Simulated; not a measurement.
**Al2O3 — electric field gradients**

The cell is a computed structure from the Materials Project (it need not be an observed phase), taken as it stands.

```yaml
crystal:
  lattice:
    - [5.54700, 0.00000, 0.00000]
    - [2.76498, 4.82055, 0.00000]
    - [1.41369, 1.19378, 9.05468]
  atoms:
    - { symbol: Al, position: [0.66872, 0.74632, 0.12290] }
    - { symbol: Al, position: [0.08264, 0.01175, 0.01472] }
    - { symbol: Al, position: [0.01362, 0.03828, 0.31016] }
    - { symbol: Al, position: [0.99735, 0.51994, 0.33032] }
    - { symbol: Al, position: [0.11726, 0.12722, 0.63086] }
    - { symbol: Al, position: [0.09951, 0.57219, 0.82355] }
    - { symbol: Al, position: [0.77848, 0.82331, 0.55735] }
    - { symbol: Al, position: [0.48798, 0.47982, 0.49527] }
    - { symbol: Al, position: [0.59438, 0.56869, 0.82530] }
    - { symbol: Al, position: [0.58893, 0.08833, 0.82114] }
    - { symbol: O, position: [0.31344, 0.90034, 0.17001] }
    - { symbol: O, position: [0.14165, 0.67282, 0.43130] }
    - { symbol: O, position: [0.88966, 0.85440, 0.18648] }
    - { symbol: O, position: [0.87975, 0.39365, 0.20109] }
    - { symbol: O, position: [0.14850, 0.17388, 0.43490] }
    - { symbol: O, position: [0.93404, 0.92822, 0.69074] }
    - { symbol: O, position: [0.93017, 0.47341, 0.69090] }
    - { symbol: O, position: [0.68598, 0.14959, 0.43707] }
    - { symbol: O, position: [0.67297, 0.66361, 0.44301] }
    - { symbol: O, position: [0.75279, 0.21452, 0.92436] }
    - { symbol: O, position: [0.44735, 0.44001, 0.69637] }
    - { symbol: O, position: [0.46737, 0.93361, 0.68952] }
    - { symbol: O, position: [0.73979, 0.72773, 0.92655] }
    - { symbol: O, position: [0.24453, 0.21890, 0.91541] }
    - { symbol: O, position: [0.25312, 0.70945, 0.92070] }
```

Atoms are numbered from 1 in the order listed; like atoms form one site, named after its first atom.

All values are calculated (DFT, PBE, plane waves and PAW, scalar-relativistic, 420 eV cutoff, Γ-centred 5×5×3 k-points, Fermi–Dirac smearing 0.02 eV), not measured.

V_zz is the principal component of the electric field gradient with the largest magnitude, η = (V_xx − V_yy)/V_zz and C_Q = eQV_zz/h.

Al-27: I = 5/2, Q = 146.6 mb; ¹⁷O: I = 5/2, Q = -25.58 mb. Nuclear quadrupole moments: year-2017 set (Pyykkö).

```json
{"site": "Al1", "atoms (order as listed)": "1", "first shell": "4 O at 1.73–1.81 Å; also 1 O at 2.91 Å", "V_zz (10²¹ V/m²)": "-2.75", "η": "0.26", "C_Q (MHz)": "-9.76"}
{"site": "Al2", "atoms (order as listed)": "2", "first shell": "5 O at 1.79–2.08 Å", "V_zz (10²¹ V/m²)": "1.89", "η": "0.99", "C_Q (MHz)": "6.71"}
{"site": "Al3", "atoms (order as listed)": "3", "first shell": "6 O at 1.86–2.05 Å", "V_zz (10²¹ V/m²)": "-1.72", "η": "0.69", "C_Q (MHz)": "-6.11"}
{"site": "Al4", "atoms (order as listed)": "4", "first shell": "5 O at 1.81–1.95 Å", "V_zz (10²¹ V/m²)": "2.96", "η": "0.10", "C_Q (MHz)": "10.5"}
{"site": "Al5", "atoms (order as listed)": "5", "first shell": "4 O at 1.77–1.82 Å", "V_zz (10²¹ V/m²)": "-0.36", "η": "0.90", "C_Q (MHz)": "-1.28"}
{"site": "Al6", "atoms (order as listed)": "6", "first shell": "6 O at 1.80–1.97 Å", "V_zz (10²¹ V/m²)": "2.19", "η": "0.75", "C_Q (MHz)": "7.78"}
{"site": "Al7", "atoms (order as listed)": "7", "first shell": "6 O at 1.81–2.02 Å", "V_zz (10²¹ V/m²)": "1.75", "η": "0.55", "C_Q (MHz)": "6.21"}
{"site": "Al8", "atoms (order as listed)": "8", "first shell": "4 O at 1.74–1.82 Å", "V_zz (10²¹ V/m²)": "1.82", "η": "0.36", "C_Q (MHz)": "6.46"}
{"site": "Al9", "atoms (order as listed)": "9", "first shell": "6 O at 1.80–2.02 Å", "V_zz (10²¹ V/m²)": "-1.59", "η": "0.75", "C_Q (MHz)": "-5.63"}
{"site": "Al10", "atoms (order as listed)": "10", "first shell": "6 O at 1.81–1.98 Å", "V_zz (10²¹ V/m²)": "-1.27", "η": "0.37", "C_Q (MHz)": "-4.51"}
{"site": "O11", "atoms (order as listed)": "11", "first shell": "3 Al at 1.73–1.88 Å", "V_zz (10²¹ V/m²)": "-6.17", "η": "0.73", "C_Q (MHz)": "3.82"}
{"site": "O12", "atoms (order as listed)": "12", "first shell": "4 Al at 1.80–2.02 Å; also 1 Al at 3.29 Å", "V_zz (10²¹ V/m²)": "2.74", "η": "0.60", "C_Q (MHz)": "-1.70"}
{"site": "O13", "atoms (order as listed)": "13", "first shell": "4 Al at 1.81–2.08 Å", "V_zz (10²¹ V/m²)": "-5.36", "η": "0.40", "C_Q (MHz)": "3.31"}
{"site": "O14", "atoms (order as listed)": "14", "first shell": "3 Al at 1.78–1.87 Å; also 1 Al at 2.67 Å", "V_zz (10²¹ V/m²)": "-5.30", "η": "0.51", "C_Q (MHz)": "3.28"}
{"site": "O15", "atoms (order as listed)": "15", "first shell": "3 Al at 1.77–1.90 Å", "V_zz (10²¹ V/m²)": "-6.20", "η": "0.59", "C_Q (MHz)": "3.83"}
{"site": "O16", "atoms (order as listed)": "16", "first shell": "4 Al at 1.81–1.98 Å; also 1 Al at 3.24 Å", "V_zz (10²¹ V/m²)": "3.35", "η": "0.28", "C_Q (MHz)": "-2.07"}
{"site": "O17", "atoms (order as listed)": "17", "first shell": "4 Al at 1.82–1.96 Å", "V_zz (10²¹ V/m²)": "3.65", "η": "0.35", "C_Q (MHz)": "-2.26"}
{"site": "O18", "atoms (order as listed)": "18", "first shell": "3 Al at 1.75–1.89 Å", "V_zz (10²¹ V/m²)": "-5.84", "η": "0.68", "C_Q (MHz)": "3.61"}
{"site": "O19", "atoms (order as listed)": "19", "first shell": "3 Al at 1.74–1.82 Å; also 1 Al at 2.91 Å", "V_zz (10²¹ V/m²)": "-5.21", "η": "0.79", "C_Q (MHz)": "3.22"}
{"site": "O20", "atoms (order as listed)": "20", "first shell": "3 Al at 1.83–1.84 Å", "V_zz (10²¹ V/m²)": "-5.77", "η": "0.67", "C_Q (MHz)": "3.57"}
{"site": "O21", "atoms (order as listed)": "21", "first shell": "4 Al at 1.82–1.97 Å; also 1 Al at 3.24 Å", "V_zz (10²¹ V/m²)": "3.56", "η": "0.06", "C_Q (MHz)": "-2.20"}
{"site": "O22", "atoms (order as listed)": "22", "first shell": "4 Al at 1.80–2.02 Å; also 2 Al at 3.27–3.31 Å", "V_zz (10²¹ V/m²)": "3.30", "η": "0.35", "C_Q (MHz)": "-2.04"}
{"site": "O23", "atoms (order as listed)": "23", "first shell": "4 Al at 1.81–1.91 Å", "V_zz (10²¹ V/m²)": "2.82", "η": "0.21", "C_Q (MHz)": "-1.74"}
{"site": "O24", "atoms (order as listed)": "24", "first shell": "3 Al at 1.80–1.83 Å; also 1 Al at 3.02 Å", "V_zz (10²¹ V/m²)": "-5.92", "η": "0.44", "C_Q (MHz)": "3.66"}
{"site": "O25", "atoms (order as listed)": "25", "first shell": "3 Al at 1.79–1.80 Å", "V_zz (10²¹ V/m²)": "-5.47", "η": "0.39", "C_Q (MHz)": "3.38"}
```

At O11, O14, O15, O18, O20 and O24 and others V_zz stands upright on the plane through its three neighbours (within 8°) in each case. At O16, O17 and O21 V_zz points along its shortest bond, to Al (within 7°) in each case.

At this cell the PBE pressure is 7 GPa, so with PBE the cell would grow if it were relaxed. The entry's cell may itself be off. Where η is near 1 the sign of V_zz means little.

The run behind this (25 atoms in its input) took 2.3 min of wall time on one thread of Arm Neoverse V2. Command: `dft run input.yaml --threads 1 --pin off --max-ram 2560MiB --backend cpu --events-out ev --progress --plain --runs-dir out`. The host was shared, so the time is rough. The program was a development build.
